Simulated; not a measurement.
# TiSeS under changes of volume

One of the cells (21.715 Å³/atom); the others are scaled copies at fixed shape and fractional positions:

```xyz
3
Lattice="3.4883 0.0000 0.0000 -1.7441 3.0209 0.0000 0.0000 0.0000 6.1819" Properties=species:S:1:pos:R:3 pbc="T T T"
Se    1.7441    1.0070    1.5035
Ti    0.0000    2.0140    6.0952
S     0.0000    0.0000    4.7651
```

The cell comes from a database or a generator and needn't be the stable form of this composition.

```yaml
Program: an electronic-structure code
Functional: PBE
Potentials_or_basis: built-in PAW
Cutoff: "420 eV (not typed: the program's choice for these potentials)"
k_mesh: 9 × 9 × 5
Occupations: fermi-dirac, width 0.05 eV
Spin: no spin polarisation
```

```csv
volume (Å³/atom),energy over the lowest point (meV/atom),pressure (GPa),largest force (eV/Å)
20.412,28.63,6.7,0.984
20.846,13.62,4.5,0.722
21.280,4.26,2.5,0.479
21.715,0.00,0.7,0.252
22.149,0.35,-0.9,0.160
22.583,4.87,-2.4,0.313
23.017,?,?,?
```

Problem. What does the run at 23.017 Å³/atom give?

Solution. Energy over the lowest point 13.15 meV/atom; pressure -3.7 GPa; largest force 0.494 eV/Å.

Worked out: A Birch-Murnaghan fit of order 3 (a polynomial in V^(-2/3)) to the other rows has its minimum at 21.90 Å³/atom with B0 = V·E''(V) = 82 GPa and B' = 4.1 at fixed shape and positions, which overstates the stiffness. It gives 13.15 meV/atom at 23.017 Å³/atom, against the run's 13.15, and -dE/dV = -3.7 GPa, against -3.7.

Energies are extrapolated to zero smearing.

Caveats: this functional lacks dispersion, which binds the layers, so the pressure and a relaxed spacing across them are unreliable.

Time and hardware: 7 timed runs behind this (PBE single point; inputs of 3 atoms) took 4.4 to 6.8 s of wall time each (median 5.1 s), on 2 threads of Intel Xeon at 2.7 GHz. Launch command: `dft run input.yaml --threads 2 --pin off --max-ram 5120MiB --backend cpu --events-out ev --progress --plain --runs-dir out`. The hosts were shared, and the program was a development build.
